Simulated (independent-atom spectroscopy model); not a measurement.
MgBi₂O₆: microprobe k-ratios

Material: MgBi₂O₆, density 7.729 g/cm³ (from a DFT-relaxed cell). Simulated microprobe data: single-scattering Monte Carlo (8000 tracks, Dirac elastic cross sections, Joy-Luo stopping), k-ratios against notional pure-element standards, absorption on the way out, no fluorescence or Coster-Kronig feeding. H to Be give no line. Absorption of lines under 1 keV comes from tables that are poor there, so their k-ratios are uncertain by tens of per cent; lines near an edge of the matrix are ill-defined too.

Beam 15 keV at normal incidence, take-off angle 40°.

```
 line  mass share (%)  k-ratio  k / mass fraction  escaping fraction  mean depth (nm)
Mg Kα             4.5   0.0314               0.70               0.47              240
Bi Mα            77.6    0.699               0.90               0.81              220
 O Kα            17.8   0.0758               0.43               0.21              250
```

Run: 0.62 s of CPU time on 1 thread of Intel(R) Xeon(R) Processor @ 2.60GHz (shared host), peak memory 0.87 GiB. The time includes the standards where they had not yet been cached.
